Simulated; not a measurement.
# FeSb2 (Pnnm): relaxation of cell and atoms with PBEsol

Aim: the relaxation of cell and atoms of FeSb2 with PBEsol.

Everything below comes from runs of the program. Logs are shortened: lines on timing, memory, paths and dates and some standing lists are left out, and cuts for length are marked.

### Step 1. Starting point

It takes space group Pnnm (No. 58, orthorhombic). The conventional cell has a = 5.823 Å, b = 6.523 Å, c = 3.194 Å, α = 90.00°, β = 90.00°, γ = 90.00°. Sb (site symmetry m) has 3 Fe at 2.57 to 2.59 Å and 1 Sb at 2.88 Å as nearest neighbours. Fe (site symmetry 2/m) is surrounded by 6 Sb at 2.57 to 2.59 Å.

### Step 2. Relaxation of cell and atoms, PBEsol, collinear spin, ferromagnetic start

input.yaml

```yaml
crystal:
  lattice:
    - [5.823, 0.0, 0.0]
    - [0.0, 6.523, 0.0]
    - [0.0, 0.0, 3.194]
  atoms:
    - { symbol: Sb, position: [0.3118, 0.1437, 0.5] }
    - { symbol: Sb, position: [0.6882, 0.8563, 0.5] }
    - { symbol: Sb, position: [0.8118, 0.3563, 0.0] }
    - { symbol: Sb, position: [0.1882, 0.6437, 0.0] }
    - { symbol: Fe, position: [0.5, 0.5, 0.5], spin: 3.0 }
    - { symbol: Fe, position: [0.0, 0.0, 0.0], spin: 3.0 }
hamiltonian:
  xc: pbesol
  pseudopotentials: { kind: paw }
magnetization:
  spin_polarized: true
kpoints:
  mp_grid: { grid: [5, 4, 8] }
scf:
  occupations: { method: fermi_dirac, width: 0.05 }
output:
  forces: true
  stress: true
  eigenvalues: true
relax:
  f_tol: 0.01
  max_steps: 40
  cell: { stress_tol: 0.05 }
```

Potentials or basis: built-in PAW.

Command:

```sh
$ dft run input.yaml --threads 2 --pin off --max-ram 5632MiB --backend cpu --events-out ev --progress --plain --runs-dir out
```

Log:

```text
Warning: RAYON_NUM_THREADS=2 ignored (pool sized by the plan → 2); use --threads N
Engine: dft, aarch64-unknown-linux-gnu
Pseudopotentials: kind: paw
Pseudopotential: Sb, paw, valence charge 15, recommended cutoff 420 eV (normal), Sb.paw
Pseudopotential: Fe, paw, valence charge 16, recommended cutoff 420 eV (normal), Fe.paw
Functional definition: PBEsol
  exchange = pbesol_x
  correlation = pbesol_c
Crystal: 6 atoms, lattice volume = 121.319 Å³
Basis set: ecut = 420 eV, 2381 PW (Γ), exchange–correlation on 80×90×48 points (8 copies of the dense FFT grid, shifted against one another)
Bands: 59, of which v1, the nominal top of the filled ones, is band 46 counted from 1 (45 counted from 0)
Symmetry: 8 space group operations
Space group: Pnnm (ITA 58), of the structure as read, at distance tolerance 5.0e-5 Å
Magnetic group: BNS 58.393 (UNI 491), of the structure as read, at distance tolerance 5.0e-5 Å
k-points: 45 of 160
Non-local potential: Sb, projectors of the file, l = 0: 2, l = 1: 2, l = 2: 2, l = 3: 2
Non-local potential: Fe, projectors of the file, l = 0: 3, l = 1: 2, l = 2: 3, l = 3: 1
PAW form: soft (Blöchl's): semilocal exchange-correlation on the pseudo side does not see the compensation charge
PAW frozen core: Sb, regenerated for the run's functional, and the local potential with it (the file was generated under x = pbe(κ = 0.804, μ = 0.2195149727645171), c = pbe(β = 0.06672455060314922))
PAW frozen core: Fe, regenerated for the run's functional, and the local potential with it (the file was generated under x = pbe(κ = 0.804, μ = 0.2195149727645171), c = pbe(β = 0.06672455060314922))
PAW one-centre angular grid: Sb, 590 points (default); XC on 64 Gauss nodes
PAW one-centre angular grid: Fe, 590 points (default); XC on 64 Gauss nodes
Initial density: superposition of atomic densities (chi_scale 0.1, normalization cell)
Starting moments: Σ|m| = 6 μB on 2 of 6 sites
Initial wavefunctions: pseudopotential atomic-orbital guess
Functional: x = pbesol(κ = 0.804, μ = 0.12345679012345678), c = pbesol(β = 0.046)
iter 1 solved again at ethr=2.01e-3 eV; its pass at ethr=3.10e-3 eV (dr2=1.85e0 eV) is discarded
SCF iter   1: F=—  HF=-34527.582236 eV  |F-HF|=—  |Δ(HF+E_count)|=         —  Δρ=2.80e-2 (↑2.80e-2 ↓2.56e-2)  dr2=1.87e0  dr2_m=5.06e-1  M=3.821 μB ∫|m|=5.607 μB  β_m=0.30  ethr=2.01e-3  ⟨swp⟩=1.6  Hψ=27092  notcnv=0
Mixer restart at iter 1: flushing history
preconditioner: auto → Kerker (q_TF=auto, 2.605 Å⁻¹)  [metal: Δε(μ)=0.016 eV  Ē_g=20.788 eV  σ=0.050 eV  W_gap=0.08  n_scr=38 (ndim 8)  ℏωp=29.4 eV  f_vac=0.000  D(μ)=5.04/eV (n_scr^D=38)]
spin=Collinear: Kerker preconditioning applied to the charge; magnetization (m = ρ↑ − ρ↓) channel mixes plain (no charge-response kernel on spin).
SCF iter   2: F=—  HF=-34528.242480 eV  |F-HF|=—  |Δ(HF+E_count)|=   6.60e-1  Δρ=2.78e-2 (↑2.02e-2 ↓2.78e-2)  dr2=1.92e0  dr2_m=4.65e-1  M=3.543 μB ∫|m|=5.381 μB  β_m=0.65  ethr=2.01e-3  ⟨swp⟩=1.5  Hψ=5568  notcnv=0
SCF iter   3: F=—  HF=-34529.658017 eV  |F-HF|=—  |Δ(HF+E_count)|=    1.42e0  Δρ=2.71e-2 (↑1.51e-2 ↓2.71e-2)  dr2=1.62e0  dr2_m=4.00e-1  M=3.187 μB ∫|m|=4.914 μB  β_m=0.33  ethr=2.01e-3  ⟨swp⟩=2.7  Hψ=6922  notcnv=0  defer=2
SCF iter   4: F=—  HF=-34530.177836 eV  |F-HF|=—  |Δ(HF+E_count)|=   5.20e-1  Δρ=1.92e-2 (↑1.92e-2 ↓1.41e-2)  dr2=3.61e-1  dr2_m=2.62e-1  M=2.663 μB ∫|m|=4.323 μB  β_m=0.49  ethr=1.76e-3  ⟨swp⟩=2.5  Hψ=7319  notcnv=0  defer=421
SCF iter   5: F=—  HF=-34530.333080 eV  |F-HF|=—  |Δ(HF+E_count)|=   1.55e-1  Δρ=1.81e-2 (↑1.81e-2 ↓6.45e-3)  dr2=6.51e-1  dr2_m=4.41e-2  M=1.967 μB ∫|m|=3.188 μB  β_m=0.84  ethr=3.92e-4  ⟨swp⟩=3.1  Hψ=8514  notcnv=0  defer=419
SCF iter   6: F=—  HF=-34530.425969 eV  |F-HF|=—  |Δ(HF+E_count)|=   9.29e-2  Δρ=6.82e-3 (↑2.80e-3 ↓6.82e-3)  dr2=2.23e-2  dr2_m=2.33e-2  M=1.925 μB ∫|m|=3.014 μB  β_m=0.92  ethr=3.92e-4  ⟨swp⟩=3.0  Hψ=8861  notcnv=0  defer=432
[... 119 lines left out ...]
SCF 6 converged in 10 iterations: F = -34530.608341 eV  dr2 = 7.22e-12
relax step   6: F+E_penalty+E_count = -34530.60834105 eV  Δ(F+E_penalty+E_count) = +2.119e-3 eV  max|allowed force component| = 2.930e-3 eV/Å  Δτ_max = 0.0000 Å  P = +0.004 GPa  Ω = 115.748 Å³  stress off target by 2.43e-2 GPa  SCF on the basis re-selected at this cell (its energy is not comparable with the rows above)  (10 SCF iters)
basis re-selected at this cell: Δ(F+E_penalty+E_count) = +2.119e-3 eV, ΔP = +0.004 GPa vs the last step (what re-selecting the basis moved, of the pressure what is left beyond the Pulay correction that the steps carried, after the strain that the cell walked since its last selection, with what the two solves' SCF thresholds leave and, on support functions, any second-order correction that the steps lacked; it is no measure of the basis error at this ecutwfc). This SCF's stress stands 2.43e-2 GPa from its target on what of the cell is left free (relax.cell.stress_tol is 5.00e-2 GPa) and its largest allowed force component is 2.93e-3 eV/Å (relax.f_tol is 1.00e-2 eV/Å): within both
SCF converged after 10 iterations
Magnetization: 0.0000 μB (46.0000 up, 46.0000 down)
Absolute magnetization: 0.0000 μB (∫|ρ↑−ρ↓|, with the PAW one-centre terms)
Spin contamination: 0.0000 ħ² per cell (⟨S²⟩ above its minimum at these occupations)
Per-site moments (μB) at R_I (Å): [(-4.715704939681859e-10, 1.0420820835426363), (-4.715703243100612e-10, 1.042082083542636), (-4.715703956124792e-10, 1.0420820835426363), (-4.715705796044711e-10, 1.0420820835426359), (6.223872517195022e-9, 1.042082083542636), (6.223872134805546e-9, 1.0420820835426359)]
Free energy (F): -34530.608341 eV
Harris-Foulkes:  -34530.608341 eV  (|F-HF|=0.00e0)
Internal energy: -34530.592776 eV  (E = F + TS)
E sigma→0 (E₀):  -34530.600559 eV
Entropy (-TS):   -0.015565 eV (-2.594 meV/atom)
Fermi energy:    14.233663 eV
--- Per-component energies (eV) ---
  E_band       = -944.068266
  E_kinetic    = 1550.650473
  E_local      = -10778.883696  (includes V_loc(G=0)·N_el)
  E_nonlocal   = 1898.763383
  E_hartree    = 4832.954719
  E_xc         = -790.455573
  E_vxc        = -697.973764  (∫ρ·V_xc dr)
  E_paw        = -20674.674336  (= ΣΔE_a)
  E_vpaw       = -2582.535941  (= ΣTr[D̂ρ^β])
  E_aug_tail   = 0.001605  (compensation charges beyond the density's cutoff)
  E_ewald      = -10570.635183
  E_core_change = 1.685831  (= ΣΔE_core)
  E_smearing   = -0.015565  (= −TS)
  E_closure    = 0.000000  (closes the sum)
  Σ components = -34530.608341   (vs F -34530.608341, Δ=0.00e0)
--- Forces (eV/Å), atoms counted from 1 ---
  atom   1  Sb    -0.00261611    -0.00292967     0.00000000
  atom   2  Sb     0.00261611     0.00292967    -0.00000000
  atom   3  Sb    -0.00261611     0.00292967     0.00000000
  atom   4  Sb     0.00261611    -0.00292967    -0.00000000
  atom   5  Fe     0.00000000     0.00000000     0.00000000
  atom   6  Fe     0.00000000     0.00000000     0.00000000
  max |Σ_I F_I| component: 6.94e-18 eV/Å
--- Stress (GPa, compression-positive) ---
        0.004692       0.000000      -0.000000
        0.000000       0.024312       0.000000
       -0.000000       0.000000      -0.015519
  P = ⅓ Tr σ = 0.0045 GPa (0.045 kbar)
--- Band table (eV; the first three rows and the last of 90) ---
  k-point 0 ↑: bands = ["-71.8397", "-71.8396", "-38.2411", "-38.2410", "-38.1398", "-38.1398", "-37.8429", "-37.8428", "-14.5643", "-14.5535", "-14.4857", "-14.4826", "-14.4402", "-14.4161", "-14.3945", "-14.3791", "-14.3783", "-14.3698", "-14.3625", "-14.3507", "-14.3498", "-14.3456", "-14.3358", "-14.3288", "-14.3208", "-14.2913", "-14.2898", "-14.2674", "1.3211", "4.2188", "4.4519", "4.8966", "8.1116", "9.1966", "10.4422", "11.1450", "11.2484", "12.0951", "12.7343", "13.0944", "13.0956", "13.1090", "13.5985", "13.8760", "13.9060", "13.9915", "15.3539", "16.6596", "18.1190", "18.5981", "18.6894", "19.6490", "20.2802", "20.6251", "20.9617", "21.7233", "22.4835", "23.7938", "23.8130"]
  k-point 1 ↑: bands = ["-71.8395", "-71.8394", "-38.2446", "-38.2445", "-38.1395", "-38.1395", "-37.8426", "-37.8425", "-14.5449", "-14.5351", "-14.4620", "-14.4591", "-14.4481", "-14.4260", "-14.4001", "-14.3867", "-14.3719", "-14.3641", "-14.3604", "-14.3582", "-14.3570", "-14.3486", "-14.3407", "-14.3384", "-14.3184", "-14.2910", "-14.2874", "-14.2675", "1.5670", "4.4308", "4.6661", "5.0968", "8.3798", "9.4073", "10.5381", "11.2481", "11.4379", "12.2022", "12.5080", "13.0670", "13.0674", "13.0966", "13.5717", "13.7164", "13.8075", "13.9696", "15.0459", "15.4944", "17.5757", "17.8359", "18.8662", "18.9556", "18.9980", "19.0566", "20.5588", "21.5571", "23.2210", "23.7749", "23.7851"]
  k-point 2 ↑: bands = ["-71.8390", "-71.8389", "-38.2530", "-38.2529", "-38.1387", "-38.1387", "-37.8419", "-37.8418", "-14.5025", "-14.4965", "-14.4648", "-14.4488", "-14.4143", "-14.4054", "-14.4035", "-14.4019", "-14.3751", "-14.3746", "-14.3651", "-14.3616", "-14.3558", "-14.3521", "-14.3459", "-14.3434", "-14.3125", "-14.2914", "-14.2824", "-14.2680", "2.2980", "5.0169", "5.2937", "5.6776", "9.1571", "9.9603", "10.7001", "11.0454", "11.4496", "11.8320", "12.4973", "12.6814", "12.7581", "12.9467", "13.4103", "13.4670", "13.5189", "13.8705", "14.2437", "15.4255", "15.4777", "16.2015", "16.4830", "18.3838", "18.7666", "19.3112", "19.4639", "21.0884", "21.5205", "22.2400", "22.6493"]
  k-point 44 ↓: bands = ["-71.8382", "-71.8382", "-38.2648", "-38.2648", "-38.1376", "-38.1376", "-37.8408", "-37.8408", "-14.4852", "-14.4852", "-14.4545", "-14.4545", "-14.4349", "-14.4349", "-14.4013", "-14.4013", "-14.3926", "-14.3926", "-14.3448", "-14.3448", "-14.3207", "-14.3207", "-14.3025", "-14.3025", "-14.2953", "-14.2953", "-14.2786", "-14.2786", "5.3603", "5.3603", "6.6232", "6.6232", "8.6091", "8.6091", "9.1651", "9.1651", "11.9227", "11.9227", "12.1488", "12.1488", "13.1312", "13.1312", "13.3001", "13.3001", "14.2495", "14.2495", "14.4604", "14.4604", "16.4063", "16.4063", "16.9354", "16.9354", "17.9371", "17.9371", "19.1893", "19.1893", "19.9130", "19.9130", "21.1771"]
--- Relaxed structure (5 steps of the walk, 5 accepted, 1 SCFs on fresh bases) ---
  F+E_penalty+E_count = -34530.60834105 eV   max|allowed force component| = 2.930e-3 eV/Å   (the final SCF, on the basis selected at the relaxed cell)
  cell:  # Å, volume = 115.7485 Å³
    - [5.7737206437337285, 1.1326983119009908e-34, 5.663500251942821e-35]
    - [1.2688633159076356e-34, 6.429239466002235, 3.172158289769089e-35]
    - [5.902361325580219e-34, 1.5532536528472283e-35, 3.118171305327114]
  atoms:
    - { symbol: Sb, position: [0.3090913985905647, 0.14644195619791775, 0.5] }
    - { symbol: Sb, position: [0.6909086014094356, 0.8535580438020824, 0.5] }
    - { symbol: Sb, position: [0.8090913985905647, 0.35355804380208233, 1.609473034045319e-35] }
    - { symbol: Sb, position: [0.19090860140943539, 0.6464419561979178, 1.3669169088928371e-34] }
    - { symbol: Fe, position: [0.5, 0.5000000000000001, 0.5] }
    - { symbol: Fe, position: [-8.689009339284981e-20, -1.7729301200641905e-19, -3.7702184216893628e-34] }
```

Wall time 2.9 min (2 threads of Arm Neoverse V2, shared host); peak memory 0.74 GiB.

What came out:

```yaml
Free_energy: -34530.6083 eV
Relaxed_volume: 19.29 Å³/atom
Relaxed_cell: a = 5.774 Å, b = 6.429 Å, c = 3.118 Å, α = 90.00°, β = 90.00°, γ = 90.00°
Space_group_after_relaxing_to_0.05_Å: Pnnm (No. 58)
Energy_gained_by_relaxing: 18.0 meV/atom
Ionic_steps: 6
Pressure_after_relaxing: 0.0 GPa
Largest_force_after_relaxing: 0.004 eV/Å
Band_gap_on_the_k_mesh: none (metal or under the smearing width)
Net_moment: 0.00 μB per cell
Absolute_moment: 0.00 μB per cell
```

Forces in eV/Å, atoms in the order of the input:
```
Sb  -0.003 -0.003  0.000
Sb   0.003  0.003  0.000
Sb  -0.003  0.003  0.000
Sb   0.003 -0.003  0.000
Fe   0.000  0.000  0.000
Fe   0.000  0.000  0.000
```

The path:
```tsv
step	energy change (eV)	largest force (eV/Å)	volume (Å³)
1	0.0000	0.3152	121.32
2	-0.0400	0.2561	112.26
3	-0.1080	0.0232	116.08
4	-0.1103	0.0098	115.83
5	-0.1104	0.0040	115.75
6	-0.1082	0.0039	115.75
```

Final structure:
```
Sb Fe
1.0
     5.77372    0.00000    0.00000
     0.00000    6.42924    0.00000
     0.00000    0.00000    3.11817
Sb Fe
4 2
Direct
  0.30909 0.14644 0.50000
  0.69091 0.85356 0.50000
  0.80909 0.35356 0.00000
  0.19091 0.64644 0.00000
  0.50000 0.50000 0.50000
  0.00000 0.00000 0.00000
```

Caveat: the starting moments collapsed, and a magnetic state may lie lower; the plane-wave basis is chosen anew once the cell has moved, so the energies of steps on either side of that aren't comparable; the PAW data sets come from PBE, with cores solved anew for the run's functional, which leaves a small shift of forces and pressure; the starting moments weren't kept. The run has no spin-orbit coupling, so splittings on Sb are missing.
